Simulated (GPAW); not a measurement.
# MnRh (P1) in GPAW: single point with PBE

Aim: the single point of MnRh with PBE.

All numbers are computed with GPAW 26.7.0; they aren't measurements. Logs are shortened: lines on timing, memory, paths and dates and some standing lists are left out, and cuts for length are marked. The log counts tension as positive stress, the text compression.

## 1. The cell of the first run

The typed cell holds 2 atoms: a = 2.779 Å, b = 2.779 Å, c = 3.560 Å, α = 90.00°, β = 90.00°, γ = 90.00°.

## 2. Single point, PBE, collinear spin, ferromagnetic start (atoms moved at random, drawn with an rms of 0.05 Å)

Contents of run.py:

```python
from ase.dft.bandgap import bandgap
from ase.io import read, write
from ase.units import GPa
from gpaw import GPAW, PW

atoms = read('MnRh.xyz')
atoms.set_initial_magnetic_moments([0.6, 4.0])

calc = GPAW(mode=PW(600),
            xc='PBE',
            kpts={'size': (10, 10, 8), 'gamma': True},
            occupations={'name': 'fermi-dirac', 'width': 0.05},
            nbands=28,
            convergence={'density': 1e-05, 'energy': 1e-05},
            maxiter=150,
            txt='gpaw.txt')
atoms.calc = calc
energy = atoms.get_potential_energy()
forces = atoms.get_forces()
stress = atoms.get_stress()
calc.write('gs.gpw')
write('result.traj', atoms)
print(f'Energy: {energy:.6f} eV')
print('Forces (eV/A):')
print(forces.round(4))
print('Stress (GPa):', (stress / GPa).round(3))
print('Moments:', calc.get_magnetic_moments().round(3))
print('Fermi level:', round(calc.get_fermi_level(), 4), 'eV')
print(f'Gap: {bandgap(calc)[0]:.4f} eV, direct: {bandgap(calc, direct=True)[0]:.4f} eV')
```

Contents of MnRh.xyz:

```xyz
2
Lattice="2.7789296501 0.0000000000 0.0000000000 0.0000000000 2.7789296501 0.0000000000 0.0000000000 0.0000000000 3.5600000000" Properties=species:S:1:pos:R:3 pbc="T T T"
Rh     1.3811502675      1.4236234283      1.7831221200
Mn    -0.0279921584      0.0101903350      0.0020932800
```

Potentials or basis: GPAW PAW data sets (gpaw-data 1.2.1), pw.

On the command line:

```
OMP_NUM_THREADS=1 python run.py
```

gpaw.txt:

```text
__  _  _
 | _ |_)|_||  |
 |__||  | ||/\| - 26.7.0

Input parameters:
  mode=PW(ecut=600.0),
  convergence={'density': 1e-05, 'energy': 1e-05},
  kpts=MonkhorstPack(size=(10, 10, 8), gamma=True),
  maxiter=150,
  nbands=28,
  occupations=Occupations(name='fermi-dirac', width=0.05),
  xc=XC(name='PBE')

Diagonalizing LCAO Hamiltonian
Converting LCAO to pw mode
   .------.
  /|      |
 * |      |
 | |  Rh  |
 | .------.
 |/      /
 *------Mn

Atoms  # Å, Bohr magnetons
|   | symbol |         x |        y |        z |    initial magnetic moments |
|---|--------|-----------|----------|----------|-----------------------------|
| 0 |     Rh |  1.381150 | 1.423623 | 1.783122 | ( 0.0000,  0.0000,  0.6000) |
| 1 |     Mn | -0.027992 | 0.010190 | 0.002093 | ( 0.0000,  0.0000,  4.0000) |

Unit cell  # Å
| periodic |        x |        y |        z |  lengths |    angles |
|----------|----------|----------|----------|----------|-----------|
|      yes | 2.778930 | 0.000000 | 0.000000 | 2.778930 | 90.000000 |
|      yes | 0.000000 | 2.778930 | 0.000000 | 2.778930 | 90.000000 |
|      yes | 0.000000 | 0.000000 | 3.560000 | 3.560000 | 90.000000 |

Number of symmetries: 1
Symmetry operations  # r_c * U_cc + t_c -> r_c
|   | kind |            matrix            |
|---|------|------------------------------|
| 0 |  E   |  1, 0, 0,  0, 1, 0,  0, 0, 1 |

BZ-sampling:
  Number of BZ points: 800
  Number of IBZ points: 404

  Monkhorst-Pack size: [10, 10, 8]
  Monkhorst-Pack shift: [0.05, 0.05, 0.0625]

K-points  # in reciprocal-cell coordinates
|     |                                coordinates |     weight |
|-----|--------------------------------------------|------------|
|   0 | (  0.00000000,   0.00000000,   0.00000000) | 0.00125000 |
|   1 | (  0.00000000,   0.00000000,   0.12500000) | 0.00250000 |
|   2 | (  0.00000000,   0.00000000,   0.25000000) | 0.00250000 |
|   3 | (  0.00000000,   0.00000000,   0.37500000) | 0.00250000 |
|   4 | (  0.00000000,   0.00000000,   0.50000000) | 0.00125000 |
|   5 | (  0.00000000,   0.10000000,  -0.37500000) | 0.00250000 |
|   6 | (  0.00000000,   0.10000000,  -0.25000000) | 0.00250000 |
|   7 | (  0.00000000,   0.10000000,  -0.12500000) | 0.00250000 |
|   8 | (  0.00000000,   0.10000000,   0.00000000) | 0.00250000 |
|   9 | (  0.00000000,   0.10000000,   0.12500000) | 0.00250000 |
| ... |                                            |            |
| 403 | (  0.50000000,   0.50000000,   0.50000000) | 0.00125000 |

Plane wave coefficients: 942
Cutoff: 600.0 eV

Spin-components: 2 (collinear spins)
Bands:           28
Projectors:      12
Spin-degeneracy: 1
Datatype:        complex128

Parallelization:
  kpt:    1
  domain: 1
  band:   1

Density:
  Valence electrons: 30.0
  Components: 2
  Grid points: [16 16 21]
  Charge: 0.0  # |e|

Potential:
  Grid points: [16 16 21]

species:
  Rh:
    name:    Rhodium
    Z:       45.0
    valence: 15
    core:    30
    charge:  0.0  # [|e|]
    compensation charges:
      type: gauss
      rc: 0.38  # [Å]
      lmax: 2
    cutoffs:
      filter: 2.48  # [Å]
      core: 2.35  # [Å]
    projectors
    | kind |    occ | energy [eV] | rcut [Å] |
    |------|--------|-------------|----------|
    |   5s |  1.000 |      -4.297 |    1.270 |
    |   4p |  6.000 |     -50.429 |    1.381 |
    |   5p |  0.000 |      -0.852 |    1.381 |
    |   4d |  8.000 |      -5.942 |    1.244 |
    |    s |        |      22.915 |    1.270 |
    |    d |        |      21.270 |    1.244 |

    Using partial waves for Rh as LCAO basis

  Mn:
    name:    Manganese
    Z:       25.0
    valence: 15
    core:    10
    charge:  0.0  # [|e|]
    compensation charges:
      type: gauss
      rc: 0.38  # [Å]
      lmax: 2
    cutoffs:
      filter: 2.14  # [Å]
      core: 0.86  # [Å]
    projectors
    | kind |    occ | energy [eV] | rcut [Å] |
    |------|--------|-------------|----------|
    |   3s |  2.000 |     -85.859 |    1.275 |
    |   4s |  2.000 |      -5.106 |    1.275 |
    |   3p |  6.000 |     -54.597 |    1.281 |
    |   4p |  0.000 |      -1.371 |    1.281 |
    |   3d |  5.000 |      -6.771 |    1.138 |
    |    d |        |      20.441 |    1.138 |

    Using partial waves for Mn as LCAO basis

Reference energy: -161648.735073  # eV

eigensolver:
  PPCG
  Converge bands: occupied
  niter=2

density mixing:
  MSR1-Mixer
  Pratt-step length: 0.05
  Maximum mixing coefficient: 0.75
  Old densities: 10
  SVD Regularization: 0.005
  Good broyden scale: 1.0
  Trust region scale: 1.0
  Backstep threshold: 4.0
  History deletion threshold: 6.0
  Fourier metric: weight=20.0, sigma=0.015

occupation numbers:
  Fermi-Dirac:
    width: 0.0500  # eV

poisson solver:
  ecut: 4800.0  # eV

xc functional:
  name: PBE with 2 nearest neighbor stencil

convergence criteria:
- Maximum integral of absolute [dens]ity change: 1e-05 electrons / valence electron
- Maximum [total energy] change in last 3 cyles: 1e-05 eV / valence electron
- Maximum integral of absolute [eigenst]ate change: 4e-08 eV^2 / valence electron
maximum number of iterations: 150

SCF iterations
|iter     | |      energy | eigst |  dens |  magmom |
|---------|-|-------------|-------|-------|---------|
|iter:   1| |  -17.045456 | -0.03 |       |  +4.6031|
|iter:   2| |  -17.035581 | -2.76 | -1.25 |  +4.5554|
|iter:   3| |  -17.309218 | -2.39 | -1.28 |  +4.0181|
|iter:   4| |  -17.199247 | -2.62 | -1.36 |  +4.1170|
|iter:   5| |  -17.107380 | -3.01 | -1.27 |  +3.8032|
|iter:   6| |  -17.131506 | -3.14 | -1.83 |  +3.4477|
|iter:   7| |  -17.133521 | -4.46 | -2.29 |  +3.3164|
|iter:   8| |  -17.133786 | -5.10 | -2.72 |  +3.2811|
|iter:   9| |  -17.133817c| -6.09 | -3.17 |  +3.2822|
|iter:  10| |  -17.133812c| -6.62 | -3.62 |  +3.2862|
|iter:  11| |  -17.133812c| -8.16c| -4.31 |  +3.2869|
|iter:  12| |  -17.133811c| -7.88c| -4.83 |  +3.2869|
|iter:  13| |  -17.133811c| -8.29c| -5.29c|  +3.2870|

Converged in 13 steps
Energy contributions relative to reference atoms: (reference = -161648.735073)

Energy contributions:
  Kinetic:           0.731553
  Coulomb:          -2.643743
  Zero:              0.134570
  External:          0.000000
  Xc:              -15.346116
  Entropy:          -0.020150
  Spinorbit:         0.000000
  ----------------------------
  Free energy:     -17.143886
  Extrapolated:    -17.133811

dipole moment: (6.069479, -6.136851, -8.025507)  # |e|*Ang

Total magnetic moment: (0.000000, 0.000000, 3.286988)

Local magnetic moments
|        x |        y |        z |
|----------|----------|----------|
| 0.000000 | 0.000000 | 0.040175 |  # Rh   0
| 0.000000 | 0.000000 | 3.113822 |  # Mn   1

Fermi level: 9.954
Eigenvalues  # (at kpt = [0.000, 0.000, 0.000])
| band index |      eig [eV] | occ [0-1] |      eig [eV] | occ [0-1] |
|------------|---------------|-----------|---------------|-----------|
|          0 |       -70.868 |     1.000 |       -67.376 |     1.000 |
|        ... |               |           |               |           |
|          6 |       -36.308 |     1.000 |       -36.054 |     1.000 |
|          7 |         1.971 |     1.000 |         2.329 |     1.000 |
|          8 |         4.465 |     1.000 |         5.240 |     1.000 |
|          9 |         4.818 |     1.000 |         5.403 |     1.000 |
|         10 |         7.241 |     1.000 |         8.128 |     1.000 |
|         11 |         7.245 |     1.000 |         8.132 |     1.000 |
|         12 |         7.790 |     1.000 |         9.443 |     1.000 |
|         13 |         8.406 |     1.000 |        10.264 |     0.002 |
|         14 |         9.072 |     1.000 |        11.596 |     0.000 |
|         15 |        10.182 |     0.010 |        12.325 |     0.000 |
|         16 |        10.480 |     0.000 |        12.391 |     0.000 |
|         17 |        10.486 |     0.000 |        12.395 |     0.000 |
|         18 |        13.998 |     0.000 |        14.357 |     0.000 |
|         19 |        21.655 |     0.000 |        22.102 |     0.000 |
|         20 |        21.657 |     0.000 |        22.104 |     0.000 |
|         21 |        22.040 |     0.000 |        23.103 |     0.000 |
|        ... |               |           |               |           |
|         27 |        34.794 |     0.000 |        35.272 |     0.000 |

No gap
No difference between direct/indirect transitions

Forces  # eV/Ang
|        x |        y |        z |
|----------|----------|----------|
| -0.08974 | -0.10919 | -0.00724 |  # Rh   0
|  0.08974 |  0.10920 |  0.00724 |  # Mn   1

Stress tensor  # eV/Ang^3
|         x |         y |         z |
|-----------|-----------|-----------|
| -0.018324 | -0.000148 | -0.000012 |
| -0.000148 | -0.018289 | -0.000015 |
| -0.000012 | -0.000015 |  0.018820 |

# Writing to gs.gpw (mode='')
```

Wall time 11 min (1 thread of Arm Neoverse N1, shared host); peak memory 0.57 GiB.

What came out:

```yaml
Free_energy: -17.1439 eV
Pressure: 1.0 GPa
Largest_force: 0.142 eV/Å
Band_gap_on_the_k_mesh: none (metal or under the smearing width)
Net_moment: 3.29 μB per cell
Site_moments: Rh +0.04; Mn +3.11 μB
```

Forces on the atoms (eV/Å):
```
Rh  -0.090 -0.109 -0.007
Mn   0.090  0.109  0.007
```

Levels at points of the mesh, in eV from the Fermi level:
Spin up:
```tsv
k point	band 14	band 15	band 16	band 17	band 18	band 19	band 20	band 21
(0.00, 0.00, 0.00)	-1.55	-0.88	0.23	0.53	0.53	4.04	11.70	11.70
(0.00, 0.00, 0.50)	-1.58	-1.42	-1.41	-1.10	-1.10	-0.27	16.04	16.86
(0.00, 0.50, 0.00)	-1.90	-1.74	-1.36	-0.87	0.82	2.44	12.25	12.61
(0.00, 0.50, 0.50)	-0.64	-0.10	0.23	0.29	0.42	0.43	7.13	7.27
(0.50, 0.00, 0.00)	-1.89	-1.74	-1.36	-0.88	0.82	2.44	12.25	12.61
(0.50, 0.00, 0.50)	-0.64	-0.10	0.23	0.29	0.42	0.43	7.14	7.27
(0.50, 0.50, 0.00)	0.17	0.66	0.66	0.77	1.85	1.86	9.36	9.89
(0.50, 0.50, 0.50)	-1.52	-0.76	-0.63	0.78	8.24	8.25	8.39	8.53
```
Spin down:
```
           k point  band 11  band 12  band 13  band 14  band 15  band 16
(0.00, 0.00, 0.00)    -1.83    -1.82    -0.51     0.31     1.64     2.37
(0.00, 0.00, 0.50)    -1.44    -1.43    -0.95    -0.58    -0.27     1.09
(0.00, 0.50, 0.00)    -2.72    -1.73    -0.93    -0.39    -0.10     1.01
(0.00, 0.50, 0.50)    -1.96    -1.55     0.30     0.61     0.67     1.19
(0.50, 0.00, 0.00)    -2.72    -1.74    -0.94    -0.39    -0.10     1.01
(0.50, 0.00, 0.50)    -1.96    -1.55     0.30     0.61     0.67     1.19
(0.50, 0.50, 0.00)    -4.03     0.90     1.63     2.26     2.27     2.60
(0.50, 0.50, 0.50)    -1.54    -0.84    -0.82    -0.58     0.91     1.99
```
